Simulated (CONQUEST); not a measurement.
## ZrPbO3: single point with PBEsol

ZrPbO3:

```
Pb Zr O
1.0
     4.13400    0.00000    0.00000
     0.00000    5.89000    0.00000
     0.00000    0.00000    5.89700
Pb Zr O
2 2 6
Direct
  0.00000 0.00000 0.00000
  0.00000 0.50000 0.50000
  0.50000 0.00000 0.53100
  0.50000 0.50000 0.03100
  0.00000 0.00000 0.52000
  0.00000 0.50000 0.02000
  0.50000 0.26000 0.77800
  0.50000 0.76000 0.27800
  0.50000 0.24000 0.27800
  0.50000 0.74000 0.77800
```

```json
{"Program": "CONQUEST 1.3", "Task": "single point", "Functional": "PBEsol", "Potentials or basis": "PseudoDojo NC PBEsol, DZP, grid cutoff 150 Ha", "k mesh": "7 × 5 × 5", "Occupations": "fermi-dirac, width 0.05 eV", "Spin": "no spin polarisation", "Solver": "diagonalisation", "SCF tolerance": "1e-06"}
```

```
Pressure               : 0.6 GPa
Largest force          : 1.021 eV/Å
Band gap on the k mesh : 2.51 eV
Mulliken charges       : Pb +0.99; Zr +1.49; O -0.83, -0.82 e
```

Forces in eV/Å, atoms in the order of the input:
```
Pb   0.000  0.000  0.220
Pb   0.000  0.000  0.220
Zr   0.000  0.000  0.045
Zr   0.000  0.000  0.045
O    0.000  0.000  0.532
O    0.000  0.000  0.532
O    0.000 -0.936 -0.406
O    0.000 -0.936 -0.406
O    0.000  0.936 -0.406
O    0.000  0.936 -0.406
```

Stress tensor (GPa, compression positive):
```
 1.96  0.00  0.00
 0.00 -0.41  0.00
 0.00  0.00  0.15
```

Levels at points of the mesh, in eV from the valence-band top:
```tsv
k point	band 41	band 42	band 43	band 44	band 45	band 46	band 47	band 48
(0.00, 0.00, 0.00)	-0.42	-0.39	-0.39	0.00	3.35	3.36	3.42	4.37
```

Run time: 4.8 min on 1 thread of AMD EPYC 7R43 64-Core Processor (Zen 3), with other jobs on the host, peak memory 1.7 GiB.

Caveat: Mulliken charges move with the basis; the box holds several primitive cells, so bands are folded and the points are those of the box's own zone; spin-orbit coupling is left out, which as a rule narrows the gap of such compounds by several tenths of an eV; an odd mesh through Γ misses points on the zone boundary, where band edges often lie; the basis of atomic orbitals isn't converged, which shifts pressures, moduli and gaps; forces of over 1 eV/Å show positions far from the minimum, so gaps and moduli don't describe the material at rest. Expect the measured gap to be larger: semilocal functionals such as PBEsol lack the derivative discontinuity.
